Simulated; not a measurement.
## ThSO (PbFCl-type structure): what the numbers say

**The experiment.** The Crystallography Open Database holds a measured cell of tetragonal ThSO (space group P4/nmm) at 100 K (2012, doi:10.1021/ic300510x): a, c = 3.958, 6.747 Å, 17.62 Å³/atom.

Method: PBE, scalar-relativistic; no spin polarisation; PAW, 420 eV, 6×6×4 k-mesh, Gaussian smearing of 0.05 eV. The datasets are the program's generated set soft_2.

The start was a prototype's sites filled with these elements; the Crystallography Open Database holds the compound in this structure.

The relaxed structure (symmetry read at 0.01 Å). It takes space group P4/nmm (No. 129, tetragonal). Conventional cell: a = 3.978 Å, b = 3.978 Å, c = 6.784 Å, α = 90.00°, β = 90.00°, γ = 90.00°. Th (site symmetry 4mm) has 4 O at 2.41 Å as nearest neighbours. O (site symmetry -4m2) is surrounded by 4 Th at 2.41 Å. S (site symmetry 4mm) is surrounded by 5 Th at 2.97 to 3.02 Å and 4 O at 3.16 Å and 4 S at 3.38 Å. (Shells end 15 % past the nearest neighbour.)

Results at this level of theory:

* Volume: 17.90 Å³/atom
* Band gap: 1.12 eV
* Smallest direct gap: 1.12 eV
* Bader charges: Th 2.51; O -1.31; S -1.19 e
* f electrons (orthogonalised atomic orbitals): Th 0.69
* Formation energy from the elements (0 K, uncorrected): -3.03 eV/atom
* Bulk modulus (Birch–Murnaghan): 134 GPa
* Shear modulus (Hill): 64 GPa
* Young's modulus: 165 GPa
* Poisson's ratio: 0.30
* Elastically stable: yes

Formal charges Th⁴⁺, O²⁻, S²⁻ balance and leave closed shells on every ion, so a band insulator is expected, and the gap is 1.12 eV.

It is direct, 1.12 eV. Within 0.6 eV of the edges the projected states are 73 % S 3p at the top of the valence band and 52 % Th 6d at the bottom of the conduction band. The valence edge mixes anion p with metal states, so the bond is partly covalent and the gap isn't a plain transfer from S to Th.

Task: How ionic is it?

Result: Bader charges against formal ones: Th +2.51 (+4), O −1.31 (−2), S −1.19 (−2). The cations give up 63 % of the formal charge; Bader charges stay under formal ones because the anions' density reaches into the cations' basins, the more so the higher the formal charge and the softer the anion.

Task: How stiff is it, in energy terms?

Result: B0·V0 = 134.1 GPa × 17.89 Å³ = 14.97 eV/atom sets the scale: near the minimum ΔE ≈ ½ B0 V0 x², with x = V/V0 − 1, and a pressure of 1.3 GPa squeezes the volume by about 1 %. At the ends of the curve: x = −5.5 % predicts 22.5 meV/atom and the run gives 25.4; x = +10.0 % predicts 75.1 meV/atom and the run gives 61.1. The curve is steeper than the parabola on the compressed side and flatter on the expanded side: the bulk modulus rises with pressure.

Task: Which Debye temperature follows from the elastic moduli?

Result: K = 135 GPa and G = 64 GPa (Hill). With a density of 8.663 g/cm³ (mean mass 93.4 u, 17.90 Å³/atom), K = 135.3 and G = 63.6 GPa from the unrounded constants, v_l = √((K + 4G/3)/ρ) = 5040 m/s and v_t = √(G/ρ) = 2710 m/s. The mean [(1/v_l³ + 2/v_t³)/3]^(−1/3) is 3030 m/s, and θ_D = (ħ/k_B)(6π²/V)^(1/3) v_m ≈ 340 K, with V the volume an atom.

**Comparison.** The computed cell (3.978, 6.784 Å, 17.90 Å³/atom) differs from the database's by +1.6 % in volume, about +0.5 % in length. PBE usually overestimates volumes by a few per cent. Spin–orbit coupling, left out, also moves the volume of such heavy elements' compounds.

Semilocal functionals underestimate band gaps, commonly by a third or more. For elements this heavy, spin–orbit coupling would shift levels and gaps; it isn't included here.

Wall-clock times with 6 atoms in the input, where recorded: PBE fixed-volume relaxation (7 runs), 9 to 14 s each; PBE single point, 16 s; PBE elastic-constant run, 1.9 min. They ran on 4 threads of Arm Neoverse V2. Launch command: `dft run input.yaml --threads 4 --pin off --max-ram 8192MiB --backend cpu --events-out ev --progress --plain --runs-dir out`. Each time covers all that its run computed. The hosts were shared, and the program was a development build.
